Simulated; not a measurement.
input.yaml for CaCoO3

```yaml
crystal:
  lattice:
    - [3.76349, 0.0, 0.0]
    - [0.0, 3.76349, 0.0]
    - [0.0, 0.0, 3.76349]
  atoms:
    - { symbol: Ca, position: [0.5, 0.5, 0.5] }
    - { symbol: Co, position: [0.0, 0.0, 0.0], spin: 1.75 }
    - { symbol: O, position: [0.5, 0.0, 0.0], spin: 0.15 }
    - { symbol: O, position: [0.0, 0.5, 0.0], spin: 0.15 }
    - { symbol: O, position: [0.0, 0.0, 0.5], spin: 0.15 }
basis:
  ecutwfc: 420
kpoints:
  mp_grid: { grid: [1, 1, 1] }
hamiltonian:
  xc: pbe
scf:
  occupations: { method: cold, width: 0.27 }
  lower_state_search: "off"
  mixing: { algorithm: broyden, beta: 0.9 }
  initial_density: { chi_scale: 0, normalization: atom }
  max_iter: 83
output:
  forces: true
  stress: true
  eigenvalues: true
  populations: true
magnetization:
  spin_polarized: true
```

Command:

```bash
dft run input.yaml --threads 1 --pin off --max-ram 1331MiB --backend cpu --events-out ev --progress --plain --runs-dir out
```

From the log (HF is the Harris–Foulkes energy, dr2 the density residual in eV):

```text
Pseudopotential: Ca, paw, valence charge 10, recommended cutoff 420 eV (normal)
Pseudopotential: Co, paw, valence charge 17, recommended cutoff 420 eV (normal)
Pseudopotential: O, paw, valence charge 6, recommended cutoff 420 eV (normal)
Crystal: 5 atoms, lattice volume = 53.306 Å³
Basis set: ecut = 420 eV, 1021 PW (Γ), exchange–correlation on 54×54×54 points (8 copies of the dense FFT grid, shifted against one another)
Bands: 29, of which v1, the nominal top of the filled ones, is band 23 counted from 1 (22 counted from 0)
Symmetry: 48 space group operations
Space group: Pm-3m (ITA 221), of the structure as read, at distance tolerance 3.8e-5 Å
k-points: 1
Initial density: superposition of atomic densities
Starting moments: Σ|m| = 2.2 μB on 4 of 5 sites
SCF iter   1: HF=-8642.495167 eV  Δρ=3.00e-1 (↑1.08e-1 ↓3.00e-1) dr2=6.19e1  dr2_m=8.44e0  M=3.777 μB ∫|m|=3.778 μB
spin=Collinear: Kerker preconditioning applied to the charge; magnetization (m = ρ↑ − ρ↓) channel mixes plain (no charge-response kernel on spin).
SCF iter   2: HF=-8694.501148 eV  S|Δr|=    0.00e0  Δρ=6.43e-1 (↑2.56e-1 ↓6.43e-1) dr2=2.62e2  dr2_m=2.33e1  M=0.268 μB ∫|m|=0.276 μB  κ⁻¹=1.0e0(r=1)
spin=Collinear: Resta preconditioning applied to the charge; magnetization (m = ρ↑ − ρ↓) channel mixes plain (no charge-response kernel on spin).
SCF iter   3: HF=-8635.323895 eV  S|Δr|=    0.00e0  Δρ=1.74e-1 (↑1.74e-1 ↓9.16e-2) dr2=2.12e1  dr2_m=4.38e0  M=2.392 μB ∫|m|=2.396 μB  κ⁻¹=7.7e-3(r=2)
SCF iter   4: HF=-8635.415985 eV  S|Δr|=    0.00e0  Δρ=1.02e-1 (↑1.02e-1 ↓7.62e-2) dr2=7.82e0  dr2_m=1.62e0  M=4.348 μB ∫|m|=4.365 μB  κ⁻¹=1.8e-4(r=3)
   ...
SCF iter  25: HF=-8634.777998 eV  S|Δr|=    0.00e0  Δρ=1.49e-4 (↑2.83e-5 ↓1.49e-4) dr2=1.19e-5  dr2_m=2.33e-6  M=2.801 μB ∫|m|=2.983 μB  κ⁻¹=5.9e-8(r=8)
SCF iter  26: HF=-8634.777997 eV  S|Δr|=    0.00e0  Δρ=1.77e-5 (↑7.35e-6 ↓1.77e-5) dr2=1.62e-7  dr2_m=4.45e-8  M=2.800 μB ∫|m|=2.985 μB  κ⁻¹=8.9e-7(r=8)
SCF iter  27: F=-8634.777997 eV  HF=-8634.777997 eV  S|Δr|=    0.00e0  Δρ=1.38e-5 (↑4.70e-6 ↓1.38e-5) dr2=8.70e-8  dr2_m=2.83e-8  M=2.800 μB ∫|m|=2.985 μB
SCF 1 converged in 27 iterations: F = -8634.777997 eV  dr2 = 8.70e-8
this state was not tested for a lower state beside it, because cold or Methfessel-Paxton smearing, or corrected tetrahedra, fill the levels in a way that the test cannot read (fill_not_monotonic; see scf.lower_state_search)
SCF converged after 27 iterations
Magnetization: 2.8004 μB (23.9002 up, 21.0998 down)
Absolute magnetization: 2.9946 μB (∫|ρ↑−ρ↓|, with the PAW one-centre terms)
Per-site moments (μB) at R_I (Å): [(-0.0072, 1.0977), (2.6158, 0.7762198125), (-0.0206, 0.7762198125), (-0.0206, 0.7762198125), (-0.0206, 0.7762198125)]
Free energy (F): -8634.777997 eV
E sigma→0 (E₀):  -8634.681699 eV
Entropy (-TS):   -0.288894 eV (-57.779 meV/atom)
Fermi energy:    10.074510 eV
Step filling:    the computed levels leave a gap of 0.0181 eV = 0.1 smearing widths at the electron count; against every level under it full and every level over it empty, smearing changes F+E_penalty+E_count by -260.717 meV and its σ→0 estimate by -164.419 meV
--- Forces (eV/Å), atoms counted from 1 ---
  atom   1  Ca    -0.00000000    -0.00000000     0.00000000
  atom   2  Co     0.00000000     0.00000000    -0.00000000
  atom   3  O     -0.00000000     0.00000000     0.00000000
  atom   4  O      0.00000000    -0.00000000     0.00000000
  atom   5  O      0.00000000    -0.00000000     0.00000000
--- Stress (GPa, compression-positive) ---
       41.871802       0.000000       0.000000
        0.000000      41.871802       0.000000
        0.000000       0.000000      41.871802
  P = ⅓ Tr σ = 41.8718 GPa (418.718 kbar)
```

Settings here are deliberately varied, not converged.

Cost: of two timed runs behind this (PBE single point; inputs of 5 atoms), the shorter took 4.2 s of wall time and the longer 8.7 s, on one thread (processor not recorded). The program was a development build.
